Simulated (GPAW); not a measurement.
MnAu:

```
CELL_PARAMETERS angstrom
3.20776 0.00000 0.00000
0.00000 3.20776 0.00000
0.00000 0.00000 3.20776
ATOMIC_POSITIONS crystal
Au 0.00000 0.00000 0.00000
Mn 0.50000 0.50000 0.50000
```

The cell comes from a database or a generator and needn't be the stable form of this composition.

Base run:

```yaml
Program: GPAW 26.7.0
Functional: PBEsol
Potentials_or_basis: PAW data sets generated in the run's folder for this functional
Cutoff: 600 eV
Basis: pw
k_mesh: 8 × 8 × 8
Occupations: fermi-dirac, width 0.05 eV
Spin: collinear spin, ferromagnetic start
Starting_moments: "[0.0, 4.0] μB"
```

Its results: pressure -5.2 GPa; net moment 4.03 μB per cell; site moments Au +0.06; Mn +3.75 μB.

Problem. The run is repeated on the same cell with these changes: hubbard terms from none to Au d U = 4 eV. What comes out?

Solution. Pressure -4.5 GPa; net moment 4.07 μB per cell; site moments Au +0.05; Mn +3.79 μB.

Caveats: with these Cu and Au data sets, volumes or pressures lay over 1.5 % or 2 GPa off other programs in two to four cells of ten; the U is typed as a test and isn't derived for this compound (some runs).

Wall time of the runs with 2 atoms in the input: PBEsol+U band structure, 72 s; PBEsol band structure, 74 s. They ran on one thread of Arm Neoverse V2. This isn't a like-for-like benchmark. The hosts were shared with other jobs.
